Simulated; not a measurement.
# CuO (Tenorite) under changes of volume

One of the cells (10.135 Å³/atom); the others are scaled copies at fixed shape and fractional positions:

```
CELL_PARAMETERS angstrom
2.34185 -1.71130 0.00000
2.34185 1.71130 0.00000
-0.85003 0.00000 5.05787
ATOMIC_POSITIONS crystal
Cu 0.50000 0.00000 0.50000
Cu 0.00000 0.50000 0.00000
O 0.41840 0.58160 0.75000
O 0.58160 0.41840 0.25000
```

```yaml
Program: an electronic-structure code
Functional: PBEsol
Dispersion: D4
Potentials_or_basis: built-in PAW
Cutoff: "420 eV (not typed: the program's choice for these potentials)"
k_mesh: 10 × 10 × 5
Occupations: fermi-dirac, width 0.05 eV
Spin: no spin polarisation
```

```tsv
volume (Å³/atom)	energy over the lowest point (meV/atom)	pressure (GPa)	largest force (eV/Å)
9.527	?	?	?
9.730	0.33	2.3	0.230
9.932	0.00	-1.7	0.298
10.135	4.47	-5.3	0.361
10.338	13.21	-8.4	0.418
10.540	25.76	-11.3	0.470
10.743	41.67	-13.8	0.518
```

**Question.** What does the run at 9.527 Å³/atom give?

**Answer.** Energy over the lowest point 6.09 meV/atom; pressure 6.9 GPa; largest force 0.155 eV/Å.

Worked out: A Birch-Murnaghan fit of order 3 (a polynomial in V^(-2/3)) to the other rows has its minimum at 9.84 Å³/atom with B0 = V·E''(V) = 194 GPa and B' = 4.8 at fixed shape and positions, which overstates the stiffness. It gives 6.10 meV/atom at 9.527 Å³/atom, against the run's 6.09, and -dE/dV = 6.9 GPa, against 6.9.

Energies are extrapolated to zero smearing.

Caveats: the run has no spin polarisation; pairwise dispersion overbinds metals, which lowers pressure and volume; the PAW data sets come from PBE, with cores solved anew for the run's functional, which leaves a small shift of forces and pressure.

Cost: 7 timed runs behind this (PBEsol+D4 single point; inputs of 4 atoms) needed 4.9 to 6.7 s of wall time each (median 5 s), on 2 threads of Arm Neoverse V1. Launch command: `dft run input.yaml --threads 2 --pin off --max-ram 5120MiB --backend cpu --events-out ev --progress --plain --runs-dir out`. The hosts were shared, so the times are rough. The program was a development build.
